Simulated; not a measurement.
# C: the effect of functional

C:

```
C
1.0
     2.14141   -1.23642    0.00000
     2.14141    1.23642    0.00000
    -1.38820    0.00000    3.52603
C
2
Direct
  0.16664 0.16664 0.99991
  0.83336 0.83336 0.00009
```

This is a stacking variant of graphite.

The cell isn't the ideal one: volume scaled by 1.02.

Alike in all runs:

- Program: an electronic-structure code
- Task: single point
- Potentials or basis: all-electron LAPW, scalar-relativistic
- Basis error allowed: 0.001 eV/atom
- k mesh: 13 × 13 × 8
- Occupations: fermi-dirac, width 0.05 eV
- Spin: no spin polarisation

```csv
functional,cutoff,gap on the mesh (eV),pressure (GPa)
LDA,526 eV (chosen from the basis error),?,?
PBEsol,522 eV (chosen from the basis error),0.91,-4.4
r2SCAN,521 eV (chosen from the basis error),0.98,-5.6
```

What does the run with functional LDA give?

gap on the mesh 0.89 eV; pressure -9.1 GPa.

Caveats: an odd mesh through Γ misses points on the zone boundary, where band edges often lie; this functional lacks dispersion, which binds the layers, so the pressure and a relaxed spacing across them are unreliable (some runs).

Wall-clock times with 2 atoms in the input: r2SCAN single point, 71 s; PBEsol single point, 74 s; LDA single point, 80 s. They ran on one thread of Intel Xeon at 2.5 GHz (Skylake/Cascade Lake). The times give a sense of scale, and aren't a controlled comparison. The hosts were shared, so the times are rough. The program was a development build.
